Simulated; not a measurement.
## Ti started on a Mg site in spinel MgGa2O4, 14 atoms, charge +1

A calculation with the program (PAW, plane waves); the settings stand in the input.

Input file:

```yaml
crystal:
  lattice:
    - [0.000000, 4.179984, 4.179984]
    - [4.179984, 0.000000, 4.179984]
    - [4.179984, 4.179984, 0.000000]
  atoms:
    - { symbol: Ti, position: [0.125419, 0.116868, 0.114506], spin: 3 }
    - { symbol: Mg, position: [0.883471, 0.879745, 0.875754] }
    - { symbol: Ga, position: [0.516069, 0.496450, 0.495978] }
    - { symbol: Ga, position: [0.499643, 0.494360, 0.010570] }
    - { symbol: Ga, position: [0.495685, 0.006842, 0.498655] }
    - { symbol: Ga, position: [0.005044, 0.495223, 0.494322] }
    - { symbol: O, position: [0.248163, 0.277687, 0.261080] }
    - { symbol: O, position: [0.261005, 0.259996, 0.718777] }
    - { symbol: O, position: [0.249861, 0.719035, 0.271397] }
    - { symbol: O, position: [0.715601, 0.257613, 0.260972] }
    - { symbol: O, position: [0.727834, 0.725004, 0.294157] }
    - { symbol: O, position: [0.735360, 0.748657, 0.734542] }
    - { symbol: O, position: [0.739802, 0.290912, 0.735985] }
    - { symbol: O, position: [0.293919, 0.737008, 0.725720] }
kpoints:
  mp_grid: { grid: [2, 2, 2], shift: [0.5, 0.5, 0.5] }
basis: { ecutrho_ratio: 8 }
hamiltonian:
  xc: pbesol
  dispersion: rvv10
total_charge: 1
magnetization:
  spin_polarized: true
scf:
  occupations: { method: fermi_dirac, width: 0.5 }
  max_iter: 80
output:
  forces: true
  eigenvalues: true
  stress: true
```

Command:

```sh
dft run in.yaml --threads 8 --pin off --max-ram 13300MiB --runs-dir r --events-out ev --progress --plain
```

The output:

```
Error: inconsistent input (hamiltonian.dispersion, hamiltonian.xc): `dispersion: rvv10` has no transferable b for PBE exchange — Sabatini et al. (2013) fitted b=6.3 to rPW86, and the PBE refits of Peng & Perdew (2017) are task-dependent (b=6.6 S22 / b=10.0 layered). Use `xc: {exchange: rpw86, correlation: pbe}` for the original rVV10 or `xc: r2scan` for the r²SCAN+rVV10 pairing
```

The program refused the input.
